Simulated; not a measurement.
TiNi, 2 atoms in the cell. The structure is cubic, space group Pm-3m (No. 221). Conventional cell: a = 2.988 Å, b = 2.988 Å, c = 2.988 Å, α = 90.00°, β = 90.00°, γ = 90.00°. Around Ni (site symmetry m-3m) lie 8 Ti at 2.59 Å. Ti (site symmetry m-3m) is surrounded by 8 Ni at 2.59 Å. The cell comes from a database or a generator and needn't be the stable form of this composition.

```yaml
Program: an electronic-structure code
Task: single point
Functional: PBE
Potentials_or_basis: built-in PAW
Cutoff: "420 eV (not typed: the program's choice for these potentials)"
k_mesh: 9 × 9 × 9
Occupations: fermi-dirac, width 0.05 eV
Spin: collinear spin, random start
Starting_moments: "[-0.7, -0.23] μB"
```

Potentials or basis: built-in PAW.

The run is started by

```sh
$ dft run input.yaml --threads 2 --pin off --max-ram 5632MiB --backend cpu --events-out ev --progress --plain --runs-dir out
```

Hardware: 2 threads of Arm Neoverse V1, on a shared host.

**Question.** How long does it take, and how much memory?

**Answer.** Run time: 2.3 s on 2 threads of Arm Neoverse V1, with other jobs on the host, peak memory 0.3 GiB. Counts: scf iterations 14, plane waves 485, k points 35, bands 20.
